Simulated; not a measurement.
**MnV: strain energy, fitted**

MnV, Pm-3m, a = 2.837 Å. The structure is a COD entry; whether it is the stable form wasn't checked. The program: PBEsol, PAW, 420 eV, Γ-centred 18×18×18 mesh on 2 atoms, Gaussian smearing 0.10 eV; no spin polarisation. Series: uniaxial strain along c, with a, b and atoms relaxed; x is the strain in per cent. y is the free energy over the unstrained cell, V0 = 11.417 Å³/atom.

| x (%) | y (meV/atom) |
| --- | --- |
| -3.0 | 16.70 |
| -2.0 | ? |
| -1.0 | 1.76 |
| 0.0 | 0.00 |
| 1.0 | 1.77 |
| 2.0 | 6.83 |
| 3.0 | 14.88 |

Q: Fit y = c2 x² + c3 x³ to the other rows, turn c2 into a modulus, and predict the missing energy.

A: Least squares on the rows shown. y = 1.7563 x² − 0.033262 x³. In eV per unit strain² c2 is 17.56; this is Young's modulus along the axis (E = ½ Y V0 ε²): 2 × 17.56 × 160.2 / (11.417) = 493 GPa. The unstrained cell keeps some stress along the strain, worth a slope of 0.08 meV/atom per %, which the form leaves out. At x = -2.0 the fit asked for gives 7.29 meV/atom. The run gave 7.27 meV/atom, so the fit is 0.02 meV/atom too high, within the rms miss on the fitted rows (0.04 meV/atom).

Cost: 7 runs of about 5.9 core-minutes in all, on Arm Neoverse V1 (shared hosts).